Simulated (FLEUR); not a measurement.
TePb: equation of state with BLYP

TePb:

```
CELL_PARAMETERS angstrom
4.00229 0.00000 0.00000
0.00000 4.00229 0.00000
0.00000 0.00000 4.00229
ATOMIC_POSITIONS crystal
Pb 0.00000 0.00000 0.00000
Te 0.50000 0.50000 0.50000
```

Measurements of this composition are mostly on another form, of space group No. 225.

```json
{
  "Program": "FLEUR MaX-R8.1 (later development tree)",
  "Task": "equation of state",
  "Functional": "BLYP",
  "Potentials or basis": "all-electron",
  "Basis": "FLAPW",
  "Kmax": "4.1 1/bohr",
  "k mesh": "7 × 7 × 7",
  "Occupations": "fermi-dirac, width 0.05 eV",
  "Spin": "no spin polarisation"
}
```

* Equilibrium volume: 34.55 Å³/atom (rough: see the caveat)
* Bulk modulus: 44 GPa (rough)

Energy against volume, from the lowest point:
```
volume (Å³/atom)  energy (meV/atom)
          30.132              88.23
          30.773              62.88
          32.055              25.51
          33.337               4.85
          33.978               0.00
```

Caveat: the fit is doubtful: noisy points or a state that changes with volume; the minimum lies near or beyond the end of the volumes run. The run has no spin-orbit coupling, so splittings on Pb, Te are missing.
